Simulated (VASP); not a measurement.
Wanted: the native input for a VASP 6.6.1 run.

```
Task                   : band structure
Functional             : LDA
Potentials or basis    : VASP PAW LDA potentials, release 64 (Si, O)
Cutoff                 : 520 eV
k mesh                 : 6 × 6 × 5
Occupations            : gaussian, width 0.03 eV
Spin                   : no spin polarisation
Further INCAR settings : ALGO = Normal; EDIFF = 1e-06; NBANDS = 34
```

The structure of SiO2 (Quartz) lies in POSCAR:

```
SiO2                                    
1.0
    4.9492927062      0.0000000000      0.0000000000
   -2.4746463531      4.2862132143      0.0000000000
   -0.0000000000      0.0000000000      5.4443870496
  Si              O             
     3     6
Direct
     0.5301790380990701    1.0000000000000000    0.3333333332999970
     0.0000000000000000    0.5301790380990701    0.6666666667000030
     0.4698209619009299    0.4698209619009299    0.0000000000000000
     0.1450507519331771    0.4127928090358781    0.8814986889813832
     0.5872071909641220    0.7322579428972990    0.2148320222813802
     0.2677420571027010    0.8549492480668229    0.5481653556813861
     0.4127928090358781    0.1450507519331771    0.1185013110186168
     0.7322579428972990    0.5872071909641220    0.7851679777186198
     0.8549492480668229    0.2677420571027010    0.4518346443186139
```

These files were run (other wordings do the same):

INCAR

```
  PREC = Accurate
  ENCUT = 520
  EDIFF = 1E-6
  ISMEAR = 0
  SIGMA = 0.03
  LREAL = F
  LASPH = T
  NELM = 80
  ALGO = Normal
  ISIF = 2
  LWAVE = F
  LCHARG = F
  GGA = CA
  NBANDS = 34
  KPAR = 4
```

KPOINTS

```
regular mesh
0
Gamma
  6 6 5
```

KPOINTS_OPT

```
explicit points
213
Reciprocal
 0.0000000000  0.0000000000  0.0000000000 1
 0.0357142857  0.0000000000  0.0000000000 1
 0.0714285714  0.0000000000  0.0000000000 1
 0.1071428571  0.0000000000  0.0000000000 1
 0.1428571429  0.0000000000  0.0000000000 1
 0.1785714286  0.0000000000  0.0000000000 1
[... 205 lines left out ...]
 0.5000000000  0.0000000000  0.0301309800 1
 0.5000000000  0.0000000000 -0.0301309800 1
```

Potentials or basis: VASP PAW LDA potentials, release 64 (Si, O).

The run is started by

```console
$ cat potpaw_LDA.64/Si/POTCAR potpaw_LDA.64/O/POTCAR > POTCAR
$ mpirun -np 4 vasp_std > vasp.out
```

Results of the run:

| Property | Result |
| --- | --- |
| Pressure | -4.2 GPa |
| Largest force | 0.222 eV/Å |
| Band gap on the k mesh | 5.59 eV, indirect (least direct gap 5.91 eV) |
| Band gap along the path | 5.59 eV, indirect (least direct gap 5.89 eV) |

Run time: 78 s on 4 MPI ranks on Intel(R) Xeon(R) 6975P-C (Granite Rapids) (shared host), peak memory 0.26 GiB a rank.
